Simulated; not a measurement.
# LiPb: the cost of one run

Computed with an electronic-structure code (DFT r²SCAN, scalar-relativistic, unless a step's input says otherwise).

## Step 1: The system as given

Symmetry: Pm-3m, No. 221, cubic system. Conventional cell: a = 3.526 Å, b = 3.526 Å, c = 3.526 Å, α = 90.00°, β = 90.00°, γ = 90.00°. Li (site symmetry m-3m) is surrounded by 8 Pb at 3.05 Å. Pb (site symmetry m-3m) is surrounded by 8 Li at 3.05 Å.

Structure file:

```
Li Pb
1.0
     3.52626    0.00000    0.00000
     0.00000    3.52626    0.00000
     0.00000    0.00000    3.52626
Li Pb
1 1
Direct
  0.00000 0.00000 0.00000
  0.50000 0.50000 0.50000
```

Structure from a Materials Project entry, not relaxed further.

Atoms are numbered in the order of the input: Li1, Pb2.

## Step 2: Volume × 0.95, LAPW

The input, input.yaml:

```yaml
crystal:
  lattice:
    - [3.4664823062, 0.0, 0.0]
    - [0.0, 3.4664823062, 0.0]
    - [0.0, 0.0, 3.4664823062]
  atoms:
    - { symbol: Li, position: [0.0, 0.0, 0.0] }
    - { symbol: Pb, position: [0.5, 0.5, 0.5] }
kpoints:
  mp_grid: { grid: [12, 12, 12] }
scf:
  occupations: { method: fermi_dirac, width: 0.05 }
hamiltonian:
  xc: r2scan
  pseudopotentials: { kind: all_electron, lapw: { basis_error: 0.00025 } }
output:
  forces: true
  stress: true
  eigenvalues: true
```

Launch:

```
$ dft run input.yaml --threads 1 --pin off --max-ram 2048MiB --backend cpu --events-out ev --progress --plain --runs-dir out
```

**Question.** How long does this run take on 1 thread of Arm Neoverse V2, shared host, and how much memory does it need?

About 16 s, with a peak of 0.46 GiB.
